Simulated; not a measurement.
# NaHg2: stress in a strained cell

NaHg2 is deformed so: equal xy, yz and zx engineering shear strains of +1 %. What stress and forces result, by LAPW, PAW and all-electron datasets made for the crystal?

Method: DFT PBEsol, scalar-relativistic.

### 1 The structure to begin with

Symmetry: P6/mmm, No. 191, hexagonal system. Conventional cell: a = 5.029 Å, b = 5.029 Å, c = 3.230 Å, α = 90.00°, β = 90.00°, γ = 120.00°. Na (site symmetry 6/mmm) has 2 Na at 3.23 Å and 12 Hg at 3.32 Å in its first shell of neighbours. Around Hg (site symmetry -6m2) lie 5 Hg at 2.90 to 3.23 Å and 6 Na at 3.32 Å.

Structure file:

```
Na Hg
1.0
     5.02900    0.00000    0.00000
    -2.51450    4.35524    0.00000
     0.00000    0.00000    3.23040
Na Hg
1 2
Cartesian
  0.0000 0.0000 0.0000
  0.0000 2.9035 1.6152
  2.5145 1.4517 1.6152
```

Atoms are numbered in the order of the input: Na1, Hg2, Hg3.

### 2 The deformed structure

Space group P6/mmm before, P-1 after.

### 3 LAPW, all electrons

Contents of input.yaml:

```yaml
crystal:
  lattice:
    - [5.0289992398, 0.0251449962, 0.0251449962]
    - [-2.4927234144, 4.3426685992, 0.0092037074]
    - [0.016152, 0.016152, 3.2304]
  atoms:
    - { symbol: Na, position: [0.0, 0.0, 0.0] }
    - { symbol: Hg, position: [0.3333333333, 0.6666666667, 0.5] }
    - { symbol: Hg, position: [0.6666666667, 0.3333333333, 0.5] }
kpoints:
  mp_grid: { grid: [8, 8, 10] }
  band_path:
    path:
      - [0.0, 0.0, 0.0]
      - [0.0, -0.5, 0.0]
      - [0.0, 0.0, 0.5]
      - [0.0, 0.0, 0.0]
      - [-0.5, 0.0, 0.0]
      - [-0.5, 0.5, -0.5]
      - [0.0, 0.0, 0.0]
      - [-0.5, 0.0, -0.5]
      - [-0.5, 0.5, 0.0]
    npoints: 5
scf:
  occupations: { method: fermi_dirac, width: 0.05 }
hamiltonian:
  xc: pbesol
  pseudopotentials: { kind: all_electron, lapw: { basis_error: 0.001 } }
output:
  forces: true
  stress: true
  eigenvalues: true
```

Launch:

```bash
$ dft run input.yaml --threads 1 --pin off --max-ram 4096MiB --backend cpu --events-out ev --progress --plain --runs-dir out
```

The program printed (excerpt; [...] marks lines left out):

```text
LAPW: plane waves up to 8.060 Å⁻¹, error target 1.0e-3 eV per atom; small_component_spin mean_spin; Na in spheres of 1.445 Å, 9 of its electrons in bands, Dirac shells []; Hg in spheres of 1.445 Å, 44 of its electrons in bands, Dirac shells []
[...]
Pseudopotentials: kind: all_electron
Pseudopotential: Na, LAPW, valence charge 9, Koelling and Harmon's equation, gaussian nucleus
Pseudopotential: Hg, LAPW, valence charge 44, Koelling and Harmon's equation, gaussian nucleus
Functional definition: PBEsol
[...]
Crystal: 3 atoms, lattice volume = 70.749 Å³
Basis set: ecut = 247.52425725048 eV, 631 PW (Γ), exchange–correlation at level 2
Bands: 59, of which v1, the nominal top of the filled ones, is band 49 counted from 1 (48 counted from 0)
Symmetry: 2 space group operations
Space group: P-1 (ITA 2), of the structure as read, at distance tolerance 4.1e-5 Å
k-points: 324 of 640
[...]
SCF iter   1: F=—  HF=-1071779.432381 eV  |F-HF|=—  |Δ(HF+E_count)|=         —  Δρ=1.45e-2  dr2=1.85e-1  ethr=1.91e-4  ⟨swp⟩=3.0  Hψ=114432  notcnv=0
[...]
SCF iter   8: F=-1071779.188165 eV  HF=-1071779.188165 eV  |F-HF|=6.98e-9  |Δ(HF+E_count)|=   2.09e-7  Δρ=3.07e-6  dr2=9.22e-9  ethr=1.96e-10  ⟨swp⟩=2.0  Hψ=54342  notcnv=0
[...]
NSCF: frozen V_eff on 41 k-points
SCF converged after 8 iterations
Free energy (F): -1071779.188165 eV
[...]
E sigma→0 (E₀):  -1071779.182867 eV
Entropy (-TS):   -0.010595 eV (-3.532 meV/atom)
Fermi energy:    13.149860 eV
[...]
--- Forces (eV/Å), atoms counted from 1 ---
  atom   1  Na     0.00000000     0.00000000     0.00000000
  atom   2  Hg    -0.03176365     0.00063334    -0.00054663
  atom   3  Hg     0.03176365    -0.00063334     0.00054663
[...]
--- Stress (GPa, compression-positive) ---
       -0.021663      -0.193776      -0.047585
       -0.193776      -0.025738      -0.048521
       -0.047585      -0.048521      -0.382955
  P = ⅓ Tr σ = -0.1435 GPa (-1.435 kbar)
--- Band table (eV; the first three rows and the last of 324) ---
[...]
```

Wall time 5.6 min (1 thread of Arm Neoverse V1, shared host); peak memory 2 GiB.

Result: pressure -0.14 GPa; no gap; largest force 0.032 eV/Å.

### 4 Frozen-core PAW

Contents of input.yaml:

```yaml
crystal:
  lattice:
    - [5.0289992398, 0.0251449962, 0.0251449962]
    - [-2.4927234144, 4.3426685992, 0.0092037074]
    - [0.016152, 0.016152, 3.2304]
  atoms:
    - { symbol: Na, position: [0.0, 0.0, 0.0] }
    - { symbol: Hg, position: [0.3333333333, 0.6666666667, 0.5] }
    - { symbol: Hg, position: [0.6666666667, 0.3333333333, 0.5] }
kpoints:
  mp_grid: { grid: [8, 8, 10] }
scf:
  occupations: { method: fermi_dirac, width: 0.05 }
hamiltonian:
  xc: pbesol
  pseudopotentials: { kind: paw }
output:
  forces: true
  stress: true
  eigenvalues: true
  efg: { contact_densities: true }
  write_density: true
  write_potential: true
  elf: true
  volumetric_format: npy
```

Launch:

```bash
$ dft run input.yaml --threads 1 --pin off --max-ram 4096MiB --backend cpu --events-out ev --progress --plain --runs-dir out
```

The program printed:

```text
Hg: output.efg is read without spin–orbit coupling, which moves field gradients at and beside such atoms by some per cent and up to a factor of two; PAW files take it under magnetization.noncollinear and magnetization.spin_orbit
Engine: dft
Pseudopotentials: kind: paw
Pseudopotential: Na, paw, valence charge 9, recommended cutoff 420 eV (normal)
Pseudopotential: Hg, paw, valence charge 20, recommended cutoff 420 eV (normal)
[... 1 set-up line as earlier in the session ...]
  exchange = pbesol_x
  correlation = pbesol_c
Crystal: 3 atoms, lattice volume = 70.749 Å³
Basis set: ecut = 420 eV, 1391 PW (Γ), exchange–correlation on 72×72×48 points (8 copies of the dense FFT grid, shifted against one another)
Bands: 30, of which v1, the nominal top of the filled ones, is band 25 counted from 1 (24 counted from 0)
[... 2 set-up lines as earlier in the session ...]
k-points: 324 of 640
Non-local potential: Na, projectors of the file, l = 0: 3, l = 1: 2, l = 2: 1
Non-local potential: Hg, projectors of the file, l = 0: 3, l = 1: 2, l = 2: 2, l = 3: 1
PAW form: soft (Blöchl's): semilocal exchange-correlation on the pseudo side does not see the compensation charge
PAW frozen core: Na, regenerated for the run's functional, and the local potential with it (the file was generated under x = pbe(κ = 0.804, μ = 0.2195149727645171), c = pbe(β = 0.06672455060314922))
PAW frozen core: Hg, regenerated for the run's functional, and the local potential with it (the file was generated under x = pbe(κ = 0.804, μ = 0.2195149727645171), c = pbe(β = 0.06672455060314922))
PAW one-centre angular grid: Na, 110 points (default); XC on 64 Gauss nodes
PAW one-centre angular grid: Hg, 590 points (default); XC on 64 Gauss nodes
Initial density: superposition of atomic densities (neutral atoms: chi_scale 0, normalization atom), corrected by the library's trained network
Initial wavefunctions: pseudopotential atomic-orbital guess
Functional: x = pbesol(κ = 0.804, μ = 0.12345679012345678), c = pbesol(β = 0.046)
SCF iter   1: F=—  HF=-28812.691571 eV  |F-HF|=—  |Δ(HF+E_count)|=         —  Δρ=3.73e-3  dr2=1.08e-2  ethr=1.77e-3  ⟨swp⟩=6.1  Hψ=37533  notcnv=0
preconditioner: auto → Kerker (q_TF=auto, 2.566 Å⁻¹)  [metal: Δε(μ)=0.010 eV  Ē_g=14.535 eV  σ=0.050 eV  W_gap=0.05  n_scr=26 (ndim 8)  ℏωp=24.6 eV  f_vac=0.005  D(μ)=1.38/eV (n_scr^D=6)]
SCF iter   2: F=—  HF=-28812.689601 eV  |F-HF|=—  |Δ(HF+E_count)|=   1.97e-3  Δρ=1.62e-3  dr2=2.95e-3  ethr=2.21e-5  ⟨swp⟩=2.5  Hψ=17236  notcnv=0
SCF iter   3: F=—  HF=-28812.688831 eV  |F-HF|=—  |Δ(HF+E_count)|=   7.70e-4  Δρ=6.41e-4  dr2=6.97e-4  ethr=6.02e-6  ⟨swp⟩=2.4  Hψ=13119  notcnv=0
SCF iter   4: F=—  HF=-28812.688658 eV  |F-HF|=—  |Δ(HF+E_count)|=   1.73e-4  Δρ=2.14e-4  dr2=8.23e-5  ethr=1.42e-6  ⟨swp⟩=2.0  Hψ=10437  notcnv=0
SCF iter   5: F=—  HF=-28812.688639 eV  |F-HF|=—  |Δ(HF+E_count)|=   1.87e-5  Δρ=7.87e-5  dr2=1.02e-5  ethr=1.68e-7  ⟨swp⟩=2.0  Hψ=14413  notcnv=0
SCF iter   6: F=—  HF=-28812.688636 eV  |F-HF|=—  |Δ(HF+E_count)|=   3.03e-6  Δρ=3.36e-5  dr2=1.17e-6  ethr=2.08e-8  ⟨swp⟩=2.0  Hψ=14795  notcnv=0
SCF iter   7: F=—  HF=-28812.688636 eV  |F-HF|=—  |Δ(HF+E_count)|=   3.32e-7  Δρ=1.43e-5  dr2=2.41e-7  ethr=2.38e-9  ⟨swp⟩=2.4  Hψ=16315  notcnv=0  defer=2
SCF iter   8: F=-28812.688636 eV  HF=-28812.688636 eV  |F-HF|=1.04e-9  |Δ(HF+E_count)|=   6.92e-8  Δρ=3.34e-6  dr2=8.98e-9  ethr=2.04e-10  ⟨swp⟩=11.0  Hψ=56744  notcnv=0
SCF 1 converged in 8 iterations: F = -28812.688636 eV  dr2 = 8.98e-9
SCF converged after 8 iterations
Free energy (F): -28812.688636 eV
Harris-Foulkes:  -28812.688636 eV  (|F-HF|=1.04e-9)
Internal energy: -28812.678042 eV  (E = F + TS)
E sigma→0 (E₀):  -28812.683339 eV
Entropy (-TS):   -0.010593 eV (-3.531 meV/atom)
Fermi energy:    11.134564 eV
--- Per-component energies (eV) ---
  E_band       = -1086.083072
  E_kinetic    = 1329.903356
  E_local      = -6887.693822  (includes V_loc(G=0)·N_el)
  E_nonlocal   = 266.234325
  E_hartree    = 2853.246549
  E_xc         = -477.358931
  E_vxc        = -574.443067  (∫ρ·V_xc dr)
  E_paw        = -19854.193529  (= ΣΔE_a)
  E_vpaw       = -926.584799  (= ΣTr[D̂ρ^β])
  E_aug_tail   = 0.001765  (compensation charges beyond the density's cutoff)
  E_ewald      = -6043.529752
  E_core_change = 0.711996  (= ΣΔE_core)
  E_smearing   = -0.010593  (= −TS)
  E_closure    = -0.000000  (closes the sum)
  Σ components = -28812.688636   (vs F -28812.688636, Δ=0.00e0)
--- Forces (eV/Å), atoms counted from 1 ---
  atom   1  Na     0.00000000     0.00000000     0.00000000
  atom   2  Hg    -0.03176232     0.00063252    -0.00054710
  atom   3  Hg     0.03176232    -0.00063252     0.00054710
  max |Σ_I F_I| component: 0.00e0 eV/Å
--- Stress (GPa, compression-positive) ---
       -0.020511      -0.193926      -0.047695
       -0.193926      -0.024630      -0.048619
       -0.047695      -0.048619      -0.378360
  P = ⅓ Tr σ = -0.1412 GPa (-1.412 kbar)
--- PAW observables at the nuclei: V_zz in 10²¹ V/m², potentials from the cell's mean, atoms counted from 1 ---
  atom   1  Na V_zz =    +0.489067   η = 0.0468   by run symmetry: allowed
            electrostatic potential = -983.343906 V   contact ρ = 5877.125114 e/Å³
  atom   2  Hg V_zz =   +12.799382   η = 0.0166   by run symmetry: allowed
            electrostatic potential = -16790.745209 V   contact ρ = 14111889.512306 e/Å³
  atom   3  Hg V_zz =   +12.799382   η = 0.0166   by run symmetry: allowed
            electrostatic potential = -16790.745209 V   contact ρ = 14111889.512306 e/Å³
--- Band table (eV; the first three rows and the last of 324) ---
  k-point 0: bands = ["-104.0419", "-104.0385", "-52.4538", "-52.4493", "-52.4019", "-52.4007", "-52.3896", "-52.3813", "-41.0512", "-13.1310", "-13.1309", "-13.1261", "2.8088", "3.2551", "3.7470", "3.7970", "3.8110", "4.0535", "4.1031", "4.1970", "4.2123", "4.7784", "4.7846", "11.0552", "12.3309", "12.3681", "14.8651", "14.9207", "15.1268", "18.5923"]
  k-point 1: bands = ["-104.0419", "-104.0385", "-52.4536", "-52.4492", "-52.4018", "-52.4006", "-52.3913", "-52.3829", "-41.0507", "-13.1341", "-13.1300", "-13.1300", "2.8867", "3.4110", "3.7493", "3.7984", "3.9390", "4.0629", "4.1111", "4.1322", "4.1487", "4.7370", "4.7436", "11.1486", "12.5380", "12.5755", "15.0024", "15.0599", "15.2548", "17.0460"]
  k-point 2: bands = ["-104.0418", "-104.0384", "-52.4533", "-52.4488", "-52.4015", "-52.4004", "-52.3956", "-52.3873", "-41.0496", "-13.1546", "-13.1275", "-13.1275", "3.0218", "3.7460", "3.7887", "3.9584", "3.9769", "3.9981", "4.0901", "4.1382", "4.2905", "4.6299", "4.6376", "11.4528", "13.1125", "13.1505", "14.6334", "15.4052", "15.4654", "15.6506"]
  k-point 323: bands = ["-104.0403", "-104.0394", "-52.4513", "-52.4390", "-52.4138", "-52.4044", "-52.4017", "-52.3963", "-41.0465", "-13.2075", "-13.1220", "-13.1215", "3.2941", "3.4088", "3.4553", "3.5597", "3.6598", "4.1116", "4.4640", "4.8856", "4.9678", "5.1715", "8.3025", "9.0602", "10.7362", "12.2659", "12.9414", "14.8738", "16.5231", "18.1326"]
```

It took 49 s on 1 thread of Arm Neoverse V1, shared host; peak memory 0.7 GiB.

Read from it: pressure -0.14 GPa; no gap; largest force 0.032 eV/Å; Vzz Na1 0.49 (η = 0.05), Hg2 12.80 (η = 0.02) (10²¹ V/m²).

Density in a lattice plane of the grid's cell (edges 5.03 and 5.01 Å, at 0.500 of the third edge), which holds Hg.

Values in e/Å³, 12 rows by 12 columns:
```
 0.03  0.04  0.07  0.15  0.32  0.54  0.52  0.30  0.14  0.07  0.04  0.03
 0.05  0.07  0.17  0.58  2.11  3.39  1.82  0.48  0.16  0.07  0.05  0.04
 0.08  0.15  0.57  3.64  9.74  9.47  3.19  0.49  0.14  0.08  0.07  0.07
 0.14  0.32  2.07  9.70 16.12  9.62  1.86  0.32  0.15  0.15  0.16  0.14
 0.23  0.53  3.34  9.47  9.67  3.50  0.53  0.24  0.32  0.50  0.49  0.30
 0.27  0.52  1.83  3.24  1.90  0.54  0.28  0.54  1.90  3.24  1.83  0.52
 0.23  0.30  0.49  0.50  0.32  0.24  0.53  3.50  9.67  9.47  3.34  0.53
 0.14  0.14  0.16  0.15  0.15  0.32  1.86  9.62 16.12  9.70  2.07  0.32
 0.08  0.07  0.07  0.08  0.14  0.49  3.19  9.47  9.74  3.64  0.57  0.15
 0.05  0.04  0.05  0.07  0.16  0.48  1.82  3.39  2.11  0.58  0.17  0.07
 0.03  0.03  0.04  0.07  0.14  0.30  0.52  0.54  0.32  0.15  0.07  0.04
 0.03  0.03  0.05  0.08  0.14  0.23  0.28  0.23  0.14  0.08  0.05  0.03
```
Columns run along the first of these edges and rows up along the second, over one cell in 12 and 12 even steps from the bottom left corner. Atoms in the plane (fractional): Hg at (0.33, 0.67), Hg at (0.67, 0.33).

ELF in the same plane.

Values, 12 rows by 12 columns:
```
0.08 0.15 0.25 0.29 0.29 0.29 0.29 0.28 0.29 0.24 0.14 0.08
0.17 0.25 0.33 0.35 0.42 0.46 0.42 0.34 0.32 0.25 0.17 0.14
0.24 0.29 0.35 0.46 0.57 0.55 0.46 0.34 0.29 0.24 0.25 0.25
0.24 0.29 0.42 0.57 0.74 0.56 0.42 0.28 0.25 0.29 0.33 0.29
0.23 0.29 0.45 0.55 0.56 0.46 0.29 0.24 0.28 0.34 0.34 0.28
0.23 0.28 0.42 0.46 0.42 0.29 0.23 0.29 0.42 0.46 0.42 0.28
0.23 0.28 0.34 0.34 0.28 0.24 0.29 0.46 0.56 0.55 0.45 0.29
0.24 0.29 0.33 0.29 0.25 0.28 0.42 0.56 0.74 0.57 0.42 0.29
0.24 0.25 0.25 0.24 0.29 0.34 0.46 0.55 0.57 0.46 0.35 0.29
0.17 0.14 0.17 0.25 0.32 0.34 0.42 0.46 0.42 0.35 0.33 0.25
0.08 0.08 0.14 0.24 0.29 0.28 0.29 0.29 0.29 0.29 0.25 0.15
0.05 0.08 0.16 0.24 0.24 0.23 0.23 0.23 0.24 0.24 0.16 0.08
```
Columns run along the first of these edges and rows up along the second, over one cell in 12 and 12 even steps from the bottom left corner. Atoms in the plane (fractional): Hg at (0.33, 0.67), Hg at (0.67, 0.33).

Both are smooth fields of the valence electrons: close to the nuclei they are not physical.

### 5 All-electron PAW on datasets made for the crystal

input.yaml, as its differences from that of step 4:

```diff
@@ -15,3 +15,3 @@
   xc: pbesol
-  pseudopotentials: { kind: paw }
+  pseudopotentials: { kind: all_electron, datasets: crystal }
 output:
@@ -21,5 +21 @@
   efg: { contact_densities: true }
-  write_density: true
-  write_potential: true
-  elf: true
-  volumetric_format: npy
```

Launch:

```bash
$ dft run input.yaml --threads 1 --pin off --max-ram 4096MiB --backend cpu --events-out ev --progress --plain --runs-dir out
```

The program printed (excerpt; [...] marks lines left out):

```text
[...]
Hg: output.efg is read without spin–orbit coupling, which moves field gradients at and beside such atoms by some per cent and up to a factor of two; PAW files take it under magnetization.noncollinear and magnetization.spin_orbit
[...]
[... 1 set-up line as earlier in the session ...]
Pseudopotential: Na, paw, valence charge 9, recommended cutoff 260 eV (normal), Koelling and Harmon's equation, gaussian nucleus
Pseudopotential: Hg, paw, valence charge 12, recommended cutoff 260 eV (normal), Koelling and Harmon's equation, gaussian nucleus
[... 1 set-up line as earlier in the session ...]
[...]
Crystal: 3 atoms, lattice volume = 70.749 Å³
Basis set: ecut = 260 eV, 679 PW (Γ), exchange–correlation on 54×54×36 points (8 copies of the dense FFT grid, shifted against one another)
Bands: 21, of which v1, the nominal top of the filled ones, is band 17 counted from 1 (16 counted from 0)
[... 1 set-up line as earlier in the session ...]
[...]
       -0.021131      -0.193915      -0.047423
       -0.193915      -0.025231      -0.048348
       -0.047423      -0.048348      -0.385081
  P = ⅓ Tr σ = -0.1438 GPa (-1.438 kbar)
--- PAW observables at the nuclei: V_zz in 10²¹ V/m², potentials from the cell's mean, atoms counted from 1 ---
  atom   1  Na V_zz =    +0.496755   η = 0.0611   by run symmetry: allowed
            electrostatic potential = -982.342639 V   contact ρ = 5879.940985 e/Å³
  atom   2  Hg V_zz =   +12.709820   η = 0.0163   by run symmetry: allowed
            electrostatic potential = -16787.671296 V   contact ρ = 14102915.508794 e/Å³
  atom   3  Hg V_zz =   +12.709820   η = 0.0163   by run symmetry: allowed
            electrostatic potential = -16787.671296 V   contact ρ = 14102915.508794 e/Å³
--- Band table (eV; the first three rows and the last of 324) ---
  k-point 0: bands = ["-39.0629", "-11.1456", "-11.1456", "-11.1397", "4.8242", "5.2697", "5.7631", "5.8131", "5.8257", "6.0695", "6.1191", "6.2120", "6.2272", "6.7933", "6.7996", "13.0704", "14.3463", "14.3836", "16.8805"]
[...]
```

Wall time 69 s (1 thread of Arm Neoverse V1, shared host); peak memory 1.2 GiB.

In short: pressure -0.14 GPa; no gap; largest force 0.032 eV/Å; Vzz Na1 0.50 (η = 0.06), Hg2 12.71 (η = 0.02) (10²¹ V/m²).

### 6 Side by side

Stress (GPa, compression positive):

```
          method     xx     yy     zz     yz     xz     xy
            LAPW  -0.02  -0.03  -0.38  -0.05  -0.05  -0.19
             PAW  -0.02  -0.02  -0.38  -0.05  -0.05  -0.19
crystal datasets  -0.02  -0.03  -0.39  -0.05  -0.05  -0.19
```

Forces (eV/Å):

```
atom  LAPW x  LAPW y  LAPW z   PAW x   PAW y   PAW z  crystal datasets x  crystal datasets y  crystal datasets z
 Na1   0.000   0.000   0.000   0.000   0.000   0.000               0.000               0.000               0.000
 Hg2  -0.032   0.001  -0.001  -0.032   0.001  -0.001              -0.032               0.001              -0.001
 Hg3   0.032  -0.001   0.001   0.032  -0.001   0.001               0.032              -0.001               0.001
```

```
          method  pressure (GPa)  largest force (eV/Å)  Vzz Na1 (10²¹ V/m²)  Vzz Hg2 (10²¹ V/m²)  SCF cycles, by the record's count
            LAPW           -0.14                 0.032                    –                    –                                  8
             PAW           -0.14                 0.032                 0.49                12.80                                  8
crystal datasets           -0.14                 0.032                 0.50                12.71                                 10
```

### 7 Summary of results

| quantity | value |
| --- | --- |
| pressure | LAPW -0.14, PAW -0.14, crystal datasets -0.14 GPa |
| largest shear or deviatoric stress (LAPW) | 0.24 GPa |

The largest part of the stress beyond the pressure is 0.24 GPa in size, in the zz component; the atoms are carried along and not relaxed. No run of the undeformed cell stands beside it, so pressure and stress hold what the given cell had before the change, as far as its symmetry allows. PAW: stress within 0.01 GPa of LAPW, forces within 1 meV/Å. Crystal datasets: stress within 0.01 GPa of LAPW, forces within 1 meV/Å. Spin-orbit coupling is left out, though the cell holds Hg; in elements this heavy it can shift bands and gaps by tenths of an eV.
